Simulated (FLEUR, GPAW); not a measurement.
**Measured and computed bulk modulus of 8 crystals**

Computed bulk modulus (GPa) beside measured values. Moduli come from Birch-Murnaghan fits over scaled cells with fixed shape and fractions. Spin polarisation and spin-orbit coupling are off unless named.

- PBE: GPAW (GPAW PAW data sets (gpaw-data 1.2.1)) for BAs, BP, Ta, Al, Cu, C, SiC; FLEUR (all-electron) for GaP; cutoffs 600 to 800 eV for plane waves; k meshes of 512 to 2197 points
- WC: GPAW (PAW data sets generated for this functional) for BAs, BP, Ta, Al, Cu, C, SiC; FLEUR (all-electron) for GaP; cutoffs 600 to 800 eV for plane waves; k meshes of 512 to 2197 points

| crystal | measured | T (K) | source | PBE | WC |
| --- | --- | --- | --- | --- | --- |
| BAs (F-43m) | 148 | - | [1] | 132.3 | 141.0 |
| BP (F-43m) | 174 | 300 | [2] | 162.1 | 169.5 |
| Ta (Im-3m) | 194 | - | [3] | 194.4 | 211.2 |
| Al (Fm-3m) | 76.9 | - | [4] | 79.3 | 81.8 |
| Cu (Fm-3m) | 139 | - | [5] | 137.9 | 162.8 |
| C (Fd-3m) | 443 | - | [6] | 433.3 | 449.9 |
| GaP (F-43m) | 87.5 | - | [7] | 76.8 | 85.2 |
| SiC (F-43m) | 228 | 300 | [8] | 211.9 | 221.2 |
| mean error (%) |  |  |  | -4.5 | +2.6 |
| mean absolute error (%) |  |  |  | 5.4 | 5.9 |

Measured values as reported or quoted in: [1] arxiv:1911.11281, doi:10.1063/1.5116025. [2] arxiv:1901.06272. [3] arxiv:1910.08312. [4] pmc:3831299, doi:10.1107/S0021889813023728. [5] pmc:10161880, doi:10.1107/S160057752300108X. [6] arxiv:1701.05631. [7] arxiv:1709.06667. [8] arxiv:1808.08201. A dash under T means that the source gives none. Most values rest on one paper, and a large miss can be the paper's sample or method.

Mean absolute errors: PBE 5.4, WC 5.9 %; mean signed errors: PBE -4.5, WC +2.6 %. The worst miss is WC on Cu (+17.1 %). PBE: cells that are too large are too soft (the value errs the other way in Al). The runs are for a static lattice, while the measurements hold temperature and zero-point motion. Meshes of this size aren't converged for the metals. Columns can differ in potentials and meshes within a row, which adds scatter of its own. The rows come from several programs. Where several set-ups ran one level, the entry is one near their median; a run lay far from it for BAs.

WC gives a stiffer lattice than PBE in every crystal, but this helps only some of them. It lies closer to experiment for diamond and the four zinc-blende compounds, and further away for Al, Cu and Ta, so the similar mean absolute errors hide opposite strengths. The probable cause is WC's weaker exchange enhancement at moderate density gradients, which favours shorter bonds; the modulus rises steeply as the volume shrinks.

Both functionals reproduce the measured order from diamond through SiC, BP and BAs to GaP. Short, strongly overlapping sp3 bonds resist compression best, and larger, more diffuse valence shells weaken that resistance. Among the metals, Ta is stiffest because its partly filled d band occupies mainly bonding states, whereas the d shell of Cu is nearly full and Al has only sp electrons to bind it.

Lattice vibrations normally soften a crystal, so including them would probably widen PBE's shortfall in the semiconductors, while reducing WC's slight excess in diamond. The comparison therefore supports a preference for WC in the covalent crystals, not a general ranking.

Wall times, where recorded: WC equation of state (7 runs), 40 to 79 s each; PBE equation of state (7 runs), 26 s to 1.9 min each. They ran on one thread of various Arm Neoverse and Intel Xeon processors. The times give a sense of scale, and aren't a controlled comparison. The hosts were shared with other jobs.
